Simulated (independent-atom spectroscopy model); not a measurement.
Calculated with the Sherman equation for a thick sample under monochromatic light: primary fluorescence only, ideal detector. Only a fixed set of main lines is modelled (Kα, Kβ; from Sc Lℓ, Lη, Lα, Lβ1-4,6,15, Lγ1-3; from Gd Mα and Mβ, which are rough), and Siegbahn partners within 80 eV are merged at their weighted mean. Lines under 1 keV or 0.3 % are left out. Conditions: 40 keV photons, incidence 60°, take-off 40° from the surface.

Question: Every element of the compound shows at least one peak. Which elements are present, and in what ratio?

```tsv
energy (keV)	relative intensity
3.936	0.43
9.989	2.7
11.561	0.38
11.824	2.4
11.923	0.84
11.992	0.46
13.830	0.48
28.317	53.0
28.612	100.0
32.276	34.3
33.047	7.1
```

Answer: HgI₂. Assignments: 3.936 I Lα1,2, 9.989 Hg Lα1, 11.561 Hg Lβ4, 11.824 Hg Lβ1, 11.923 Hg Lβ2,15, 11.992 Hg Lβ3, 13.830 Hg Lγ1, 28.317 I Kα2, 28.612 I Kα1, 32.276 I Kβ1,3, 33.047 I Kβ2. In a thick sample the intensity ratios also depend on absorption in the matrix, so the composition follows only by matching a full calculation.
